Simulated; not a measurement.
Write the native input for the program that does the following.

| Quantity | Value |
| --- | --- |
| Task | relaxation of cell and atoms |
| Functional | revPBE |
| Dispersion | D3(BJ) |
| Potentials or basis | built-in PAW |
| Cutoff | 420 eV (not typed: the program's choice for these potentials) |
| k mesh | 9 × 9 × 4 |
| Occupations | fermi-dirac, width 0.05 eV |
| Spin | no spin polarisation |

The system is TaSe2.

```
Ta Se
1.0
     3.50985    0.00000    0.00000
    -1.75492    3.03962    0.00000
     0.00000    0.00000    6.59960
Ta Se
1 2
Direct
  0.00000 0.00000 0.00000
  0.33333 0.66667 0.24661
  0.66667 0.33333 0.75339
```

The cell is a database's computed one.

The input as run:

input.yaml

```yaml
crystal:
  lattice:
    - [3.5098476785, 0.0, 0.0]
    - [-1.7549238393, 3.039617253, 0.0]
    - [0.0, 0.0, 6.59959885]
  atoms:
    - { symbol: Ta, position: [0.0, 0.0, 0.0] }
    - { symbol: Se, position: [0.3333333333, 0.6666666667, 0.24660727] }
    - { symbol: Se, position: [0.6666666667, 0.3333333333, 0.75339273] }
hamiltonian:
  xc: revpbe
  pseudopotentials: { kind: paw }
  dispersion: d3bj
kpoints:
  mp_grid: { grid: [9, 9, 4] }
scf:
  occupations: { method: fermi_dirac, width: 0.05 }
output:
  forces: true
  stress: true
  write_density: true
  write_potential: true
  elf: true
  volumetric_format: npy
relax:
  f_tol: 0.01
  max_steps: 40
  cell: { stress_tol: 0.05 }
```

Potentials or basis: built-in PAW.

Launch:

```sh
$ dft run input.yaml --threads 2 --pin off --max-ram 5632MiB --backend cpu --events-out ev --progress --plain --runs-dir out
```

It gave:

```
Relaxed volume                         : 20.20 Å³/atom
Relaxed cell                           : a = 3.411 Å, b = 3.411 Å, c = 6.017 Å, α = 90.00°, β = 90.00°, γ = 120.00°
Space group after relaxing (to 0.05 Å) : P-3m1 (No. 164)
Energy gained by relaxing              : 63.0 meV/atom
Ionic steps                            : 6
Pressure after relaxing                : 0.0 GPa
Band gap on the k mesh                 : none (metal or under the smearing width)
```

Caveat: the plane-wave basis is chosen anew once the cell has moved, so the energies of steps on either side of that aren't comparable; the PAW data sets come from PBE, with cores solved anew for the run's functional, which leaves a small shift of forces and pressure.

Wall time 4 s on 2 threads of AMD EPYC 9R45 96-Core Processor (Zen 5), with other jobs on the host, peak memory 0.46 GiB.
